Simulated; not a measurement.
# Ni₃Ge: a line through a two-coordinate scan

The task here is to estimate one member of a computed series from the others.

Computed with an electronic-structure code (DFT PBE, scalar-relativistic, plane waves, PAW, unless a step's input says otherwise).

56 further runs of the same task are left out: 56 set aside as unsound or not needed.

**The structure to begin with**

It takes space group Pm-3m (No. 221, cubic). Conventional cell: a = 3.578 Å, b = 3.578 Å, c = 3.578 Å, α = 90.00°, β = 90.00°, γ = 90.00°. Ni (site symmetry 4/mmm) is surrounded by 8 Ni at 2.53 Å and 4 Ge at 2.53 Å. Ge (site symmetry m-3m) is surrounded by 12 Ni at 2.53 Å.

As a file:

```xyz
4
Lattice="3.5778 0.0000 0.0000 0.0000 3.5778 0.0000 0.0000 0.0000 3.5778" Properties=species:S:1:pos:R:3 pbc="T T T"
Ni    1.7889    0.0000    1.7889
Ni    0.0000    1.7889    1.7889
Ni    1.7889    1.7889    0.0000
Ge    0.0000    0.0000    0.0000
```

It goes back to an entry of the Materials Project, which need not be the stable form.

This cell was relaxed beforehand with the same method: volume 11.45 Å³/atom, gap on the mesh none (metal).

**The scan**

The energy is mapped over volume and a fixed ferromagnetic moment.

First coordinate, volume per atom: 9 values from 9.39 to 13.51 Å³. Second coordinate, total spin moment of the cell, held fixed: 11 values from 0.0 to 3.0 μB.

Nothing else is relaxed (shape and fractional coordinates fixed). Points are written as (first, second).

Set-up of the first run:

input.yaml

```yaml
crystal:
  lattice:
    - [3.3487111698, 0.0, 0.0]
    - [0.0, 3.3487111698, 0.0]
    - [0.0, 0.0, 3.3487111698]
  atoms:
    - { symbol: Ni, position: [0.5, 0.0, 0.5], spin: 0.1 }
    - { symbol: Ni, position: [0.0, 0.5, 0.5], spin: 0.1 }
    - { symbol: Ni, position: [0.5, 0.5, 0.0], spin: 0.1 }
    - { symbol: Ge, position: [0.0, 0.0, 0.0] }
basis:
  ecutwfc: 520.0
kpoints:
  mp_grid: { grid: [12, 12, 12] }
hamiltonian:
  xc: pbe
scf:
  occupations: { method: gaussian, width: 0.15 }
  lower_state_search: "off"
output:
  forces: true
  stress: true
  eigenvalues: true
  populations: true
magnetization:
  spin_polarized: true
  initial_magnetization: 0.3
  spin_locking: { lock_magnetization: hard }
```

Command:

```
$ dft run input.yaml --threads 4 --pin off --max-ram 8192MiB --backend cpu --events-out ev --progress --plain --runs-dir out
```

Steps of the session up to this table: The run at (9.39 Å³, 0.3 μB); The run at (10.42 Å³, 0.3 μB); Grid point (10.93 Å³, 0.3 μB); Point (11.45 Å³, 0.3 μB); Point (11.96 Å³, 0.3 μB); Point (12.48 Å³, 0.3 μB); Grid point (12.99 Å³, 0.3 μB); Grid point (13.51 Å³, 0.3 μB).

One table of the session follows, with a row left open; its other results are not shown here.

```
volume per atom (Å³)  energy (meV/atom)  pressure (GPa)  absolute magnetic moment (μB per cell)
                9.39                326              61                                   0.342
                9.90                166              39                                   0.347
               10.42                  ?               ?                                       ?
               10.93                 15              10                                   0.357
               11.45                  0               0                                   0.361
               11.96                 12              −7                                   0.366
               12.48                 46             −13                                   0.370
               12.99                 96             −18                                   0.374
               13.51                157             −21                                   0.379
```

Q: Estimate the row for volume per atom (Å³) = 10.42 from the others.

Worked estimate for «energy (meV/atom)». A straight line through the neighbours (9.90, 166) and (10.93, 15) gives 166 + (15 − 166) × (10.42 − 9.90) / (10.93 − 9.90) = 90; a parabola fitted to 4 rows on both sides gives 65.

The run gave: energy (meV/atom): 67; pressure (GPa): 23; absolute magnetic moment (μB per cell): 0.352. In «energy (meV/atom)» the line misses by +23 and the parabola by -2.

Energies count from the lowest point of the line. Rows without a step come from runs not printed here or follow by symmetry.

What this shows: Along the line the energy is lowest at 11.45 Å³. A parabola through the lowest point and its two neighbours puts the minimum at 11.479 Å³, with a curvature of about 100 meV/atom per (Å³)². The well is lopsided: two grid steps out, the energy rises by 67 meV/atom towards smaller values and 46 meV/atom towards larger ones. The highest point computed, at 9.39 Å³, lies 326 meV/atom above the lowest. This is one cut through a surface in two coordinates; the map's lowest point lies off it.

Caveats from the session: Warnings in the runs' records: stress scf threshold loose.

Cost: 10 timed runs behind this (inputs of 4 atoms) needed 5.8 s to 11 min of wall time each (median 7.3 s), on 4 threads of Intel Xeon Platinum 8488C (Sapphire Rapids). Of these: PBE single point (8 runs), 5.8 to 8.9 s each; PBE cell relaxation, 9.7 s. Each time covers all that its run computed. The hosts were shared, so the times are rough. The program was a development build.
